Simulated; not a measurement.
Runs of the program on Co3Mo. The structure is hexagonal, space group P6_3/mmc (No. 194). Conventional cell: a = 5.125 Å, b = 5.125 Å, c = 4.112 Å, α = 90.00°, β = 90.00°, γ = 120.00°. Mo (site symmetry -6m2) has 12 Co at 2.55 to 2.56 Å as nearest neighbours. Co (site symmetry mm2) is surrounded by 8 Co at 2.50 to 2.62 Å and 4 Mo at 2.55 to 2.56 Å.

```csv
spin,gap on the mesh (eV),pressure (GPa),moment (μB),largest force (eV/Å)
"collinear, random start",none,-13.8,1.87,0.07
off,none,-14.4,-,(a)
"collinear, ferromagnetic start",none,-13.8,1.87,0.07
"collinear, antiferromagnetic start",none,-13.8,1.87,0.07
"collinear, ferrimagnetic start",none,-13.8,1.87,0.07
```

Alike in all rows: task single point; level PBEsol; potentials or basis built-in PAW; cell as given; k mesh 6 × 6 × 7; cutoff (eV) 420; smearing fermi-dirac 0.05 eV.

Q: Fill in the values left out.

A: (a) 0.11.

Caveats: the PAW data sets come from PBE, with cores solved anew for the run's functional, which leaves a small shift of forces and pressure; the starting moments weren't kept (some runs).

A k mesh can miss the band edges, and the runs leave out spin-orbit coupling on Mo.

A gap of «none» marks a metal or a gap under the smearing width.

Time and hardware: 5 timed runs behind this (PBEsol single point; inputs of 8 atoms) needed 4 s to 1.8 min of wall time each (median 33 s), on 4 threads of Arm Neoverse V2. Launch command: `dft run input.yaml --threads 4 --pin off --max-ram 11264MiB --backend cpu --events-out ev --progress --plain --runs-dir out`. The hosts were shared with other jobs. The program was a development build.
